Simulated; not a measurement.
CuPd: enthalpy under pressure, worked through

Level of theory: DFT PBEsol, scalar-relativistic, plane waves, PAW. Settings: 420 eV cutoff, 14×14×14 k-mesh, Gaussian smearing of 0.10 eV, no spin polarisation.

Starting point, cell and atoms relaxed:

```xyz
2
Lattice="2.9615 0.0000 0.0000 0.0000 2.9615 0.0000 0.0000 0.0000 2.9615" Properties=species:S:1:pos:R:3 pbc="T T T"
Cu    0.0000    0.0000    0.0000
Pd    1.4807    1.4807    1.4807
```

Cell and atoms were relaxed at each target pressure within the start's symmetry (Pm-3m), at zero temperature; other phases can be more stable under pressure. H = E + PV with P the target; E is the free energy at the smearing used, whose derivative the pressure is, per atom and counted from zero pressure.

| P (GPa) | V (Å³/atom) | E − E0 (meV) | H − H0 (meV) |
| --- | --- | --- | --- |
| 0 | 12.986 | 0.0 | 0.0 |
| 2 | 12.852 | 0.8 | 161.3 |
| 5 | 12.663 | 4.9 | 400.1 |
| 10 | 12.382 | 18.0 | 790.8 |
| 20 | 11.914 | 61.3 | 1548.5 |
| 40 | 11.207 | 191.1 | 2989.0 |

Task: Thermodynamics gives dH/dP = V along a relaxed path. Integrate V over P by the trapezoid rule and compare with the computed enthalpies.

Result: With 1 eV/Å³ = 160.22 GPa, each step adds the mean volume times ΔP / 160.22:
| P (GPa) | ∫V dP (meV) | H − H0 (meV) | difference (meV) |
| --- | --- | --- | --- |
| 2 | 161.3 | 161.3 | 0.0 |
| 5 | 400.2 | 400.1 | 0.0 |
| 10 | 790.9 | 790.8 | 0.1 |
| 20 | 1549.2 | 1548.5 | 0.7 |
| 40 | 2992.2 | 2989.0 | 3.2 |

V(P) curves upward, so the trapezoid rule runs high; integrating a smooth curve through the same points (P as a polynomial of degree 4 in ln V) puts that excess at about 3.0 meV at 40 GPa, against the 3.2 meV found.

Task: At 40 GPa, how much of the enthalpy change is stored energy and how much is the PV term?

Result: E rises by 191 meV/atom and PV is 40 × 11.207 / 160.22 = 2798 meV/atom, so PV makes 94 % of ΔH. So between rival structures at high pressure a small difference in volume can outweigh the difference in energy: 1 % of this volume is worth 28.0 meV/atom at this pressure.

Task: What bulk modulus do the lowest pressures give?

Result: From the pressures that the runs reached, -2.06 GPa (13.139 Å³) and 2.00 GPa (12.852 Å³), B = −ΔP/Δln V = 4.06 / 0.0220 = 184 GPa, a mean over that range.

Cost: 7 of the runs behind this (inputs of 2 atoms) took 8.8 to 14 s of wall time each (median 9.4 s), on one thread of Arm Neoverse V1 or Arm Neoverse V2. Among them: PBEsol cell relaxation, 14 s. Launch command of the longest: `dft run input.yaml --threads 1 --pin off --max-ram 3072MiB --backend cpu --events-out ev --progress --plain --runs-dir out`. The hosts were shared, and the program was a development build.
